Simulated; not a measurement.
Relaxed (001) slab cut from ReB2 (space group P6_3/mmc (No. 194)); the slab's formula is Re2B3, its outer planes Re (top) and Re (bottom):

```xyz
10
Lattice="2.8896 0.0000 0.0000 -1.4448 2.5024 0.0000 0.0000 0.0000 26.1844" Properties=species:S:1:pos:R:3 pbc="T T T"
Re    0.0000    1.6683    7.5880
B     1.4448    0.8341    8.9868
B     0.0000    1.6683    9.7074
Re    1.4448    0.8341   11.2264
B     0.0000    1.6683   12.7277
B     1.4448    0.8341   13.4567
Re    0.0000    1.6683   14.9580
B     1.4448    0.8341   16.4770
B     0.0000    1.6683   17.1976
Re    1.4448    0.8341   18.5964
```

Computed with DFT PBEsol, scalar-relativistic, plane waves, PAW. Cutoff 420 eV; k points 12×12×1 on the computed 10-atom cell (Γ-centred); Gaussian smearing, width 0.10 eV; no spin polarisation. A dipole correction removes the field between periodic images along c.

The potential is the smooth part; its values at the atoms depend on the PAW datasets.

Q: How does the plane-averaged electrostatic potential energy of an electron run along c, counted from the Fermi level?

A:
| z (Å) | V (eV) |
| --- | --- |
| 2.62 | 4.50 |
| 2.91 | 4.50 |
| 3.20 | 4.50 |
| 3.49 | 4.50 |
| 3.78 | 4.50 |
| 4.07 | 4.49 |
| 4.36 | 4.48 |
| 4.66 | 4.46 |
| 4.95 | 4.41 |
| 5.24 | 4.31 |
| 5.53 | 4.11 |
| 5.82 | 3.69 |
| 6.11 | 2.82 |
| 6.40 | 1.04 |
| 6.69 | -2.79 |
| 6.98 | -10.66 |
| 7.27 | -18.49 |
| 7.56 | -22.10 |
| 7.86 | -19.74 |
| 8.15 | -13.20 |
| 8.44 | -7.62 |
| 8.73 | -8.81 |
| 9.02 | -11.06 |
| 9.31 | -12.26 |
| 9.60 | -11.44 |
| 9.89 | -9.19 |
| 10.18 | -6.04 |
| 10.47 | -8.17 |
| 10.76 | -15.81 |
| 11.06 | -21.68 |
| 11.35 | -22.20 |
| 11.64 | -17.04 |
| 11.93 | -9.36 |
| 12.22 | -5.97 |
| 12.51 | -8.71 |
| 12.80 | -10.95 |
| 13.09 | -11.89 |
| 13.38 | -10.95 |
| 13.67 | -8.71 |
| 13.97 | -5.97 |
| 14.26 | -9.36 |
| 14.55 | -17.04 |
| 14.84 | -22.20 |
| 15.13 | -21.68 |
| 15.42 | -15.81 |
| 15.71 | -8.17 |
| 16.00 | -6.04 |
| 16.29 | -9.19 |
| 16.58 | -11.44 |
| 16.87 | -12.26 |
| 17.17 | -11.06 |
| 17.46 | -8.81 |
| 17.75 | -7.62 |
| 18.04 | -13.20 |
| 18.33 | -19.74 |
| 18.62 | -22.10 |
| 18.91 | -18.49 |
| 19.20 | -10.66 |
| 19.49 | -2.79 |
| 19.78 | 1.04 |
| 20.07 | 2.82 |
| 20.37 | 3.69 |
| 20.66 | 4.11 |
| 20.95 | 4.31 |
| 21.24 | 4.41 |
| 21.53 | 4.46 |
| 21.82 | 4.48 |
| 22.11 | 4.49 |
| 22.40 | 4.50 |
| 22.69 | 4.50 |
| 22.98 | 4.50 |
| 23.28 | 4.50 |
| 23.57 | 4.50 |

The vacuum level lies 4.50 eV above the Fermi level.

Spin-orbit coupling is left out, which matters for the bands of heavy elements.

Wall times: PBEsol cell relaxation (6 atoms), 9.9 s on 2 threads of Intel Xeon 6975P-C (Granite Rapids); PBEsol relaxation (10 atoms), 1.8 min on one thread (processor not recorded). Launch command of the longer: `dft run input.yaml --threads 1 --pin off --max-ram 3072MiB --backend cpu --events-out ev --progress --plain --runs-dir out`. The times give a sense of scale, and aren't a controlled comparison. Some hosts were shared, so the times are rough. The program was a development build.
